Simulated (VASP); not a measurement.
A calculation with VASP 6.6.1 of YSi2Ir2 (native input, structure from a POSCAR):

INCAR

```
SYSTEM = YSi2Ir2
PREC = Accurate
ENCUT = 500
EDIFF = 1E-6
ISMEAR = 0
SIGMA = 0.05
LREAL = .False.
LASPH = .True.
NELM = 60
ALGO = Normal
ISIF = 2
LWAVE = .False.
LCHARG = .True.
LELF = .True.
LVHAR = .True.
NBANDS = 26
```

File KPOINTS:

```
regular mesh
0
Gamma
  9 9 9
  0 0 0
```

Contents of POSCAR:

```
YSi2Ir2
5.7209
   -0.353965285182      0.353965285182      0.865685469070
    0.353965285182     -0.353965285182      0.865685469070
    0.353965285182      0.353965285182     -0.865685469070
Ir Y Si
2 1 2
Direct
    0.2500000000      0.7500000000      0.5000000000
    0.7500000000      0.2500000000      0.5000000000
    0.0000000000      0.0000000000      0.0000000000
    0.6250000000      0.6250000000      0.0000000000
    0.3750000000      0.3750000000      0.0000000000
```

Potentials or basis: VASP PAW LDA potentials, release 64 (Ir, Y_sv, Si).

Command:

```console
$ cat potpaw_LDA.64/Ir/POTCAR potpaw_LDA.64/Y_sv/POTCAR potpaw_LDA.64/Si/POTCAR > POTCAR
$ mpirun -np 1 vasp_std > vasp.out
```

Question: Write the same calculation in another form: ASE script, structure typed inline.

Answer: As run:

run.py

```python
from ase import Atoms
from ase.calculators.vasp import Vasp
from ase.dft.bandgap import bandgap

atoms = Atoms(
    ['Ir', 'Ir', 'Y', 'Si', 'Si'],
    cell=[[-2.025, 2.025, 4.9525], [2.025, -2.025, 4.9525], [2.025, 2.025, -4.9525]],
    scaled_positions=[[0.25, 0.75, 0.5], [0.75, 0.25, 0.5], [0.0, 0.0, 0.0], [0.625, 0.625, 0.0], [0.375, 0.375, 0.0]],
    pbc=True,
)
calc = Vasp(
    directory='calc',
    xc='lda',
    pp='LDA',
    setups='minimal',
    prec='Accurate',
    encut=500,
    ediff=1e-07,
    ismear=0,
    sigma=0.05,
    lreal=False,
    lasph=True,
    nelm=60,
    algo='Fast',
    isif=2,
    lwave=False,
    lcharg=False,
    kpts=[9, 9, 9],
    gamma=True,
    nbands=26,
)
atoms.calc = calc

print('energy (eV):', atoms.get_potential_energy())
print('free energy (eV):', atoms.get_potential_energy(force_consistent=True))
print('forces (eV/A):')
print(atoms.get_forces())
print('stress (eV/A^3, Voigt):', atoms.get_stress())
print('Fermi level (eV):', calc.get_fermi_level())
gap, top, bottom = bandgap(calc)
print('band gap (eV):', gap, 'from (spin, k, band)', top, 'to', bottom)
```

Potentials or basis: VASP PAW LDA potentials, release 64 (Ir, Y_sv, Si).

The run is started by

```bash
$ python run.py
```

Both were run:

|  | native input, structure from a POSCAR | ASE script, structure typed inline |
| --- | --- | --- |
| Pressure | -2.6 GPa | -2.6 GPa |
| Largest force | 0.757 eV/Å | 0.757 eV/Å |
| Band gap on the k mesh | none (metal or under the smearing width) | none (metal or under the smearing width) |

Keys that steer only the numerical path or the files written may differ.

Of two timed runs behind this (LDA single point; inputs of 5 atoms), the shorter took 2.6 min of wall time and the longer 6.7 min, on one MPI rank of AMD EPYC 9R45 (Zen 5). The hosts were shared with other jobs.
